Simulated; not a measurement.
**GaAs (F-43m), an elastic constant from a strain scan**

These are results of DFT r2SCAN, scalar-relativistic, plane waves, PAW, not measurements. The runs took a 500 eV cutoff, a Γ-centred 8×8×8 mesh and Gaussian smearing (0.05 eV). No spin polarisation. Energies are free energies at this smearing, counted from the undisturbed cell; pressure is positive in compression.

Reference structure (as given, not relaxed at this level; it stands at 0.5 GPa):

```
CELL_PARAMETERS angstrom
0.00000 2.82685 2.82685
2.82685 0.00000 2.82685
2.82685 2.82685 0.00000
ATOMIC_POSITIONS crystal
Ga 0.00000 0.00000 0.00000
As 0.75000 0.75000 0.75000
```

The cell is strained by ε times the Voigt pattern (0, 0, 0, 0, 1, 0) (xx, yy, zz, yz, xz, xy; engineering shear) with fractional coordinates fixed. The cell holds 2 atoms in V0 = 45.18 Å³. The stress column is τ = (1/V0) dE/dε, got from the stress tensor σ (compression positive) at each point as −det(1 + εP) σ : P(1 + εP)⁻¹, with P the pattern as a tensor.

| ε | ΔE (meV/atom) | τ (GPa) |
| --- | --- | --- |
| -0.1312 | 99.454 | -10.964 |
| -0.1125 | 72.746 | -9.305 |
| -0.0937 | 50.239 | -7.682 |
| -0.0750 | 32.069 | -6.105 |
| -0.0562 | 17.958 | -4.549 |
| -0.0375 | 7.977 | -3.023 |
| -0.0187 | 1.981 | -1.504 |
| 0.0000 | 0.000 | 0.000 |
| 0.0187 | 1.981 | 1.504 |
| 0.0375 | 7.977 | 3.023 |
| 0.0562 | 17.958 | 4.549 |
| 0.0750 | 32.069 | 6.105 |
| 0.0937 | 50.239 | 7.682 |
| 0.1125 | 72.746 | 9.305 |
| 0.1312 | 99.454 | 10.964 |
| 0.1500 | ? | ? |

Q: Which combination of elastic constants does this scan measure, and how large is it?

A: For small ε, τ = τ0 + Kε with K = pᵀCp, which for this pattern is C44 in the cubic axes. The parabola through τ at ε = -0.0187, 0 and 0.0187 has slope K = 80 GPa at zero. The energies per cell, E = NΔE, of the same two points give K = 2[E(ε₊)/ε₊ − E(ε₋)/ε₋]/[(ε₊ − ε₋)V0] = 80 GPa, in agreement. These are clamped-ion values.

Q: Predict the withheld row at ε = 0.1500 from the harmonic law, and compare.

A: ΔE = V0(τ0 ε + Kε²/2)/N = 127.560 meV/atom and τ = 12.06 GPa. The calculation gives 130.783 meV/atom and 12.68 GPa, a miss of 2.5 % of the harmonic energy, so the harmonic law still holds here.

Forces appear on the atoms along this scan, and letting them relax would lower the energy and soften the response.

Timing: 9 of the runs behind this (r2SCAN single point; inputs of 2 atoms) needed 7.4 to 21 s of wall time each (median 8.3 s), on one thread of AMD EPYC (Zen 3) or Intel Xeon 6975P-C (Granite Rapids). Launch command: `dft run input.yaml --threads 1 --pin off --max-ram 2560MiB --backend cpu --events-out ev --progress --plain --runs-dir out`. The hosts were shared with other jobs. The program was a development build.
